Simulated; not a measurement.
A 4-atom cell of LuF₃ (P-3m1) from a materials database, relaxed with r2SCAN. It is trigonal, P-3m1 (No. 164); conventional cell a = 3.866 Å, c = 4.268 Å, 13.81 Å³ an atom. Lu is surrounded by 8 F at 2.13–2.28 Å; F is surrounded by 3 Lu at 2.28 Å; F is surrounded by 2 Lu at 2.13 Å.

The axes x, y and z are those of this cell:
```
Lu F
1.0
     3.86597    0.00000    0.00000
    -1.93298    3.34803    0.00000
     0.00000    0.00000    4.26754
Lu F
1 3
Direct
  0.00000 0.00000 0.50000
  0.33333 0.66667 0.60951
  0.66667 0.33333 0.39049
  0.00000 0.00000 0.00000
```

Unstrained: PBE gives an indirect gap of 6.789 eV, from K to Γ; the least direct gap is 6.975 eV at Γ. With r2SCAN the valence top lies at K and the conduction bottom at Γ, 7.260 eV higher; the smallest vertical gap, at Γ, is 7.428 eV. The HSE06 gap is indirect, 9.427 eV (K to Γ), below the direct gap of 9.634 eV at Γ. Meshes: PBE 12×12×6, r2SCAN 12×12×6, HSE06 6×6×4. Strains are changes of length per length, and xy shears are angles. After each strain the atoms were relaxed again with r2SCAN within the symmetry that the strain leaves, so tilts or polar shifts that break it weren't tested; points keep the names that they have in the unstrained zone. Spin-unpolarised throughout; all numbers are computed.

Task: Estimate what epitaxial +1.79 % in the xy plane, free normal strain -0.20 % does to the gap.

Result: PBE: the gap goes from 6.789 to 6.691 eV (-0.098 eV). r2SCAN: the gap goes from 7.260 to 7.190 eV (-0.070 eV). HSE06: the gap goes from 9.427 to 9.211 eV (-0.216 eV). The r2SCAN energy rises by 6.0 meV an atom.

Task: Estimate what uniaxial +1.61 % along z, other directions held does to the gap.

Result: PBE: the gap goes from 6.789 to 6.816 eV (+0.027 eV). r2SCAN: the gap goes from 7.260 to 7.302 eV (+0.042 eV). HSE06: the gap goes from 9.427 to 9.378 eV (-0.049 eV); the edges move from K → Γ to M → Γ. The r2SCAN energy rises by 3.4 meV an atom.

Task: Estimate what xy shear, engineering strain (angle) +0.44 % does to the gap.

Result: PBE: the gap goes from 6.789 to 6.789 eV (0.000 eV). r2SCAN: the gap goes from 7.260 to 7.260 eV (0.000 eV). HSE06: the gap goes from 9.427 to 9.423 eV (-0.004 eV); the edges move from K → Γ to M → Γ. The r2SCAN energy rises by 0.1 meV an atom.

Task: Apply uniaxial +5.1 % along x, other directions held. How far does the gap move, against the unstrained cell?

Result: PBE: the gap goes from 6.789 to 6.619 eV (-0.170 eV); the edges go from K → Γ to (0.312, 0.344, 0) → Γ. r2SCAN: the gap goes from 7.260 to 7.135 eV (-0.125 eV); the edges go from K → Γ to (0.312, 0.344, 0) → Γ. HSE06: the gap goes from 9.427 to 9.079 eV (-0.348 eV); the edges go from K → Γ to (0.312, 0.344, 0) → Γ. The r2SCAN energy rises by 17.7 meV an atom.

Spin-orbit coupling is left out.

Where an edge lies off the special points, it is a point of the mesh or the k point where a search put PBE's edge or least direct gap, reused for the other functionals, whose own edges may lie a little apart.

Coordinates of k points refer to the reciprocal vectors of the primitive cell of the runs.

The meshes of the hybrids are coarse, so their gaps aren't converged to the digits shown.

Wall-clock times with 4 atoms in the input: PBE single point (5 runs), 2.4 to 12 s each; r2SCAN single point (5 runs), 5.8 to 22 s each; HSE06 single point (5 runs), 38 to 68 s each. They ran on 4 threads of Arm Neoverse V2. Launch command: `dft run input.yaml --threads 4 --pin off --max-ram 4608MiB --backend cpu --events-out ev --progress --plain --runs-dir out`. The times give a sense of scale, and aren't a controlled comparison. The hosts were shared, so the times are rough. The program was a development build.
